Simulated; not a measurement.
HCl:

```
CELL_PARAMETERS angstrom
0.00000 2.67500 2.85500
2.51500 0.00000 2.85500
2.51500 2.67500 0.00000
ATOMIC_POSITIONS crystal
Cl 0.50000 0.50000 0.50000
H 0.00000 0.00000 0.00000
```

Program: an electronic-structure code. Alike in all runs: task single point; level HSE06 form with a typed share of exact exchange; potentials or basis built-in PAW; no spin polarisation; cell as given; k mesh 5 × 5 × 5; cutoff (eV) 420; smearing fermi-dirac 0.05 eV.

Q: Order these runs on this cell by their band gap on the k mesh, lowest first.
A. screening (1/Å) 0.1
B. screening (1/Å) 0.2
C. screening (1/Å) 0.4
D. screening (1/Å) 0.6

A: D (0.15 eV), C (0.31 eV), B (0.58 eV), A (0.82 eV).

Caveats: odd divisions of the mesh miss points on the zone boundary, where band edges often lie, so the gap on the mesh can be too wide.

A k mesh can miss the band edges.

Run times: 4 timed runs behind this (inputs of 2 atoms) took 20 to 21 s of wall time each, on 2 threads of Intel Xeon Platinum 8259CL (Skylake/Cascade Lake). The hosts were shared with other jobs. The program was a development build.
